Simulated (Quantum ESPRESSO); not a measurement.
# Au (P-1) in Quantum ESPRESSO: further runs

Runs on Au. Level: LDA. Tasks: single point, equation of state.

All numbers are computed with Quantum ESPRESSO 7.5; they aren't measurements. Logs are shortened: lines on timing, memory, paths and dates and some standing lists are left out, and cuts for length are marked.

**1. Starting point**

The typed cell holds 2 atoms: a = 2.815 Å, b = 2.820 Å, c = 5.191 Å, α = 103.14°, β = 102.66°, γ = 90.26°.

This isn't the form of Au at room conditions, which is fcc.

**2. Single point, LDA, 18.38 Å³/atom**

Input file pw.in:

```
&CONTROL
  calculation = 'scf'
  prefix = 'pwscf'
  outdir = './tmp'
  pseudo_dir = './pseudo'
  tstress = .true.
  disk_io = 'nowf'
/
&SYSTEM
  ibrav = 0
  nat = 2
  ntyp = 1
  ecutwfc = 45
  ecutrho = 360
  nbnd = 18
  occupations = 'smearing'
  smearing = 'fd'
  degauss = 0.00367493
/
&ELECTRONS
  conv_thr = 4d-10
  electron_maxstep = 120
  mixing_beta = 0.5
/
ATOMIC_SPECIES
Au   196.9666 au_lda_v1.uspp.F.UPF
CELL_PARAMETERS angstrom
   2.7580139704    0.0000000000    0.0000000000
  -0.0126908779    2.7626087492    0.0000000000
  -1.1146628489   -1.1612121098    4.8234957461
ATOMIC_POSITIONS crystal
Au     0.6728620000    0.6659620000    0.2740550000
Au     0.3271380000    0.3340380000    0.7259450000
K_POINTS automatic
10 10 6 0 0 0
```

Potentials or basis: GBRV 1.5 LDA.

Run with:

```sh
$ OMP_NUM_THREADS=1 mpirun -n 2 pw.x -nk 2 -in pw.in > pw.out
```

pw.out:

```text
This program is part of the open-source Quantum ESPRESSO suite
     for quantum simulation of materials; please cite
[... 13 lines left out ...]
     --------------------
     sticks:   dense  smooth     PW     G-vecs:    dense   smooth      PW
     Sum         777     385    137                28611    10077    1977

     Using Slab Decomposition

     bravais-lattice index     =            0
     lattice parameter (alat)  =       5.2119  a.u.
     unit-cell volume          =     248.0129 (a.u.)^3
     number of atoms/cell      =            2
     number of atomic types    =            1
     number of electrons       =        22.00
     number of Kohn-Sham states=           18
     kinetic-energy cutoff     =      45.0000  Ry
     charge density cutoff     =     360.0000  Ry
     scf convergence threshold =      4.0E-10
     mixing beta               =       0.5000
     number of iterations used =            8  plain     mixing
     Exchange-correlation= SLA  PZ   NOGX NOGC
                           (   1   1   0   0   0   0   0)

     celldm(1)=   5.211891  celldm(2)=   0.000000  celldm(3)=   0.000000
     celldm(4)=   0.000000  celldm(5)=   0.000000  celldm(6)=   0.000000

     crystal axes: (cart. coord. in units of alat)
               a(1) = (   1.000000   0.000000   0.000000 )
               a(2) = (  -0.004601   1.001666   0.000000 )
               a(3) = (  -0.404154  -0.421032   1.748902 )

     reciprocal axes: (cart. coord. in units 2 pi/alat)
               b(1) = (  1.000000  0.004594  0.232196 )
               b(2) = ( -0.000000  0.998337  0.240340 )
               b(3) = (  0.000000 -0.000000  0.571787 )

     PseudoPot. # 1 for Au read from file:
     au_lda_v1.uspp.F.UPF
     Pseudo is Ultrasoft + core correction, Zval = 11.0
     Generated by new atomic code, or converted to UPF format
     Using radial grid of  985 points,  7 beta functions with:
                l(1) =   0
                l(2) =   0
                l(3) =   1
                l(4) =   1
                l(5) =   2
                l(6) =   2
                l(7) =   3
     Q(r) pseudized with  6 coefficients,  rinner =    1.900   1.900   1.900
                                                       1.900   1.900   1.900
                                                       1.900

     atomic species   valence    mass     pseudopotential
     Au               11.00   196.96660     Au( 1.00)

      2 Sym. Ops., with inversion, found

   Cartesian axes

     site n.     atom                  positions (alat units)
         1        Au     tau(   1) = (   0.5590371   0.5516856   0.4792953  )
         2        Au     tau(   2) = (   0.0322072   0.0289484   1.2696066  )

     number of k points=   304  Fermi-Dirac smearing, width (Ry)=  0.0037

     Number of k-points >= 100: set verbosity='high' to print them.

     Dense  grid:    28611 G-vectors     FFT dimensions: (  32,  32,  60)

     Smooth grid:    10077 G-vectors     FFT dimensions: (  24,  24,  45)

     Initial potential from superposition of free atoms

     starting charge      21.9998, renormalised to      22.0000
     Starting wfcs are   18 randomized atomic wfcs

     Self-consistent Calculation

     iteration #  1     ecut=    45.00 Ry     beta= 0.50
     Davidson diagonalization with overlap
     ethr =  1.00E-02,  avg # of iterations =  6.3

     Threshold (ethr) on eigenvalues was too large:
     Diagonalizing with lowered threshold

     Davidson diagonalization with overlap
     ethr =  7.20E-04,  avg # of iterations =  1.2

     total energy              =    -229.76388011 Ry
     estimated scf accuracy    <       0.15888608 Ry

     iteration #  2     ecut=    45.00 Ry     beta= 0.50
     Davidson diagonalization with overlap
     ethr =  7.22E-04,  avg # of iterations =  2.0

     total energy              =    -229.80904593 Ry
     estimated scf accuracy    <       0.01691825 Ry

     iteration #  3     ecut=    45.00 Ry     beta= 0.50
     Davidson diagonalization with overlap
     ethr =  7.69E-05,  avg # of iterations =  2.4

     total energy              =    -229.81177702 Ry
     estimated scf accuracy    <       0.00070519 Ry

     iteration #  4     ecut=    45.00 Ry     beta= 0.50
     Davidson diagonalization with overlap
     ethr =  3.21E-06,  avg # of iterations =  5.9

     total energy              =    -229.81188697 Ry
     estimated scf accuracy    <       0.00015338 Ry

     iteration #  5     ecut=    45.00 Ry     beta= 0.50
     Davidson diagonalization with overlap
     ethr =  6.97E-07,  avg # of iterations =  1.6

     total energy              =    -229.81189369 Ry
     estimated scf accuracy    <       0.00000931 Ry

     iteration #  6     ecut=    45.00 Ry     beta= 0.50
     Davidson diagonalization with overlap
     ethr =  4.23E-08,  avg # of iterations =  3.3

     total energy              =    -229.81189978 Ry
     estimated scf accuracy    <       0.00000364 Ry

     iteration #  7     ecut=    45.00 Ry     beta= 0.50
     Davidson diagonalization with overlap
     ethr =  1.66E-08,  avg # of iterations =  1.9

     total energy              =    -229.81189936 Ry
     estimated scf accuracy    <       0.00000131 Ry

     iteration #  8     ecut=    45.00 Ry     beta= 0.50
     Davidson diagonalization with overlap
     ethr =  5.96E-09,  avg # of iterations =  2.0

     total energy              =    -229.81189977 Ry
     estimated scf accuracy    <       0.00000004 Ry

     iteration #  9     ecut=    45.00 Ry     beta= 0.50
     Davidson diagonalization with overlap
     ethr =  1.85E-10,  avg # of iterations =  3.5

     total energy              =    -229.81189979 Ry
     estimated scf accuracy    <       0.00000001 Ry

     iteration # 10     ecut=    45.00 Ry     beta= 0.50
     Davidson diagonalization with overlap
     ethr =  5.05E-11,  avg # of iterations =  2.0

     total energy              =    -229.81189979 Ry
     estimated scf accuracy    <          5.5E-09 Ry

     iteration # 11     ecut=    45.00 Ry     beta= 0.50
     Davidson diagonalization with overlap
     ethr =  2.49E-11,  avg # of iterations =  2.0

     End of self-consistent calculation

     Number of k-points >= 100: set verbosity='high' to print the bands.

     the Fermi energy is    13.3727 ev

!    total energy              =    -229.81189979 Ry
     estimated scf accuracy    <          4.3E-11 Ry
     smearing contrib. (-TS)   =      -0.00025574 Ry
     internal energy E=F+TS    =    -229.81164404 Ry

     The total energy is F=E-TS. E is the sum of the following terms:
     one-electron contribution =      12.57014366 Ry
     hartree contribution      =      19.91821175 Ry
     xc contribution           =    -124.16743621 Ry
     ewald contribution        =    -138.13256324 Ry

     convergence has been achieved in  11 iterations

     Computing stress (Cartesian axis) and pressure

          total   stress  (Ry/bohr**3)                   (kbar)     P=      -48.40
  -0.00037677   0.00001870   0.00006919          -55.42        2.75       10.18
   0.00001870  -0.00040136   0.00005343            2.75      -59.04        7.86
   0.00006919   0.00005343  -0.00020889           10.18        7.86      -30.73

=------------------------------------------------------------------------------=
   JOB DONE.
=------------------------------------------------------------------------------=
```

Run time: 37 s. Hardware: 2 MPI ranks of Intel Xeon 6975P-C (Granite Rapids), shared host; peak memory 0.4 GiB.

Results:

```
Free energy            : -3126.7502 eV
Pressure               : -4.8 GPa
Band gap on the k mesh : none (metal or under the smearing width)
```

**3. Single point, LDA, 18.77 Å³/atom**

pw.in, as its differences from that of step 2:

```diff
@@ -27,5 +27,5 @@
 CELL_PARAMETERS angstrom
-   2.7580139704    0.0000000000    0.0000000000
-  -0.0126908779    2.7626087492    0.0000000000
-  -1.1146628489   -1.1612121098    4.8234957461
+   2.7774372439    0.0000000000    0.0000000000
+  -0.0127802532    2.7820643814    0.0000000000
+  -1.1225128459   -1.1693899293    4.8574651452
 ATOMIC_POSITIONS crystal
```

Potentials or basis: GBRV 1.5 LDA.

Run with:

```sh
$ OMP_NUM_THREADS=1 mpirun -n 2 pw.x -nk 2 -in pw.in > pw.out
```

Run time: 38 s. Hardware: 2 MPI ranks of Intel Xeon 6975P-C (Granite Rapids), shared host; peak memory 0.4 GiB.

Results (log left out):

| Item | Value |
| --- | --- |
| Free energy | -3126.7201 eV |
| Pressure | -7.7 GPa |
| Band gap on the k mesh | none (metal or under the smearing width) |

**4. Single point, LDA, 19.16 Å³/atom**

pw.in, as its differences from that of step 3:

```diff
@@ -27,5 +27,5 @@
 CELL_PARAMETERS angstrom
-   2.7774372439    0.0000000000    0.0000000000
-  -0.0127802532    2.7820643814    0.0000000000
-  -1.1225128459   -1.1693899293    4.8574651452
+   2.7965925888    0.0000000000    0.0000000000
+  -0.0128683956    2.8012516386    0.0000000000
+  -1.1302545584   -1.1774549423    4.8909659635
 ATOMIC_POSITIONS crystal
```

Run with:

```sh
$ OMP_NUM_THREADS=1 mpirun -n 2 pw.x -nk 2 -in pw.in > pw.out
```

It took 38 s on 2 MPI ranks of Intel Xeon 6975P-C (Granite Rapids), shared host; peak memory 0.4 GiB.

It converged, with:

```
Free energy            : -3126.6772 eV
Pressure               : -10.1 GPa
Band gap on the k mesh : none (metal or under the smearing width)
```

**5. Single point, LDA, 19.55 Å³/atom**

pw.in, as its differences from that of step 4:

```diff
@@ -27,5 +27,5 @@
 CELL_PARAMETERS angstrom
-   2.7965925888    0.0000000000    0.0000000000
-  -0.0128683956    2.8012516386    0.0000000000
-  -1.1302545584   -1.1774549423    4.8909659635
+   2.8154890579    0.0000000000    0.0000000000
+  -0.0129553469    2.8201795887    0.0000000000
+  -1.1378916452   -1.1854109603    4.9240140333
 ATOMIC_POSITIONS crystal
```

Run with:

```sh
$ OMP_NUM_THREADS=1 mpirun -n 2 pw.x -nk 2 -in pw.in > pw.out
```

It took 39 s on 2 MPI ranks of Intel Xeon 6975P-C (Granite Rapids), shared host; peak memory 0.42 GiB.

The run converged. Its results:

| Item | Value |
| --- | --- |
| Free energy | -3126.6233 eV |
| Pressure | -12.1 GPa |
| Band gap on the k mesh | none (metal or under the smearing width) |

**6. Single point, LDA, 19.94 Å³/atom**

pw.in, as its differences from that of step 5:

```diff
@@ -27,5 +27,5 @@
 CELL_PARAMETERS angstrom
-   2.8154890579    0.0000000000    0.0000000000
-  -0.0129553469    2.8201795887    0.0000000000
-  -1.1378916452   -1.1854109603    4.9240140333
+   2.8341352242    0.0000000000    0.0000000000
+  -0.0130411464    2.8388568190    0.0000000000
+  -1.1454275711   -1.1932615928    4.9566243481
 ATOMIC_POSITIONS crystal
```

Potentials or basis: GBRV 1.5 LDA.

Run with:

```sh
$ OMP_NUM_THREADS=1 mpirun -n 2 pw.x -nk 2 -in pw.in > pw.out
```

Wall time 39 s (2 MPI ranks of Intel Xeon 6975P-C (Granite Rapids), shared host); peak memory 0.42 GiB.

The run converged. Its results:

| Property | Result |
| --- | --- |
| Free energy | -3126.5602 eV |
| Pressure | -13.9 GPa |
| Band gap on the k mesh | none (metal or under the smearing width) |

**7. Single point, LDA, 20.33 Å³/atom**

pw.in, as its differences from that of step 6:

```diff
@@ -27,5 +27,5 @@
 CELL_PARAMETERS angstrom
-   2.8341352242    0.0000000000    0.0000000000
-  -0.0130411464    2.8388568190    0.0000000000
-  -1.1454275711   -1.1932615928    4.9566243481
+   2.8525392154    0.0000000000    0.0000000000
+  -0.0131258315    2.8572914708    0.0000000000
+  -1.1528656209   -1.2010102618    4.9888111224
 ATOMIC_POSITIONS crystal
```

Run with:

```sh
$ OMP_NUM_THREADS=1 mpirun -n 2 pw.x -nk 2 -in pw.in > pw.out
```

Wall time 40 s (2 MPI ranks of Intel Xeon 6975P-C (Granite Rapids), shared host); peak memory 0.42 GiB.

The run converged. Its results:

```
Free energy            : -3126.4892 eV
Pressure               : -15.4 GPa
Band gap on the k mesh : none (metal or under the smearing width)
```

**8. Single point, LDA, 20.72 Å³/atom**

pw.in, as its differences from that of step 7:

```diff
@@ -27,5 +27,5 @@
 CELL_PARAMETERS angstrom
-   2.8525392154    0.0000000000    0.0000000000
-  -0.0131258315    2.8572914708    0.0000000000
-  -1.1528656209   -1.2010102618    4.9888111224
+   2.8707087448    0.0000000000    0.0000000000
+  -0.0132094378    2.8754912702    0.0000000000
+  -1.1602089120   -1.2086602150    5.0205878461
 ATOMIC_POSITIONS crystal
```

Run with:

```sh
$ OMP_NUM_THREADS=1 mpirun -n 2 pw.x -nk 2 -in pw.in > pw.out
```

It took 40 s on 2 MPI ranks of Intel Xeon 6975P-C (Granite Rapids), shared host; peak memory 0.44 GiB.

Results (log left out):

```yaml
Free_energy: -3126.4113 eV
Pressure: -16.7 GPa
Band_gap_on_the_k_mesh: none (metal or under the smearing width)
```

**9. Equation of state, LDA**

Potentials or basis: GBRV 1.5 LDA.

No new run: the results of the series are fitted here.

Results:

```
Equilibrium volume                        : 17.83 Å³/atom (rough: see the caveat)
Bulk modulus at fixed shape and positions : 171 GPa (rough)
```

Energy against volume, from the lowest point:
```csv
volume (Å³/atom),energy (meV/atom)
18.376,0.00
18.767,15.06
19.158,36.51
19.549,63.42
19.940,94.99
20.331,130.52
20.722,169.42
```

Caveat: the minimum lies near or beyond the end of the volumes run; the cell was scaled at fixed shape and fractional positions, which overstates the stiffness of a crystal with free parameters, most of all of layers and chains. The run has no spin-orbit coupling, so splittings on Au are missing.
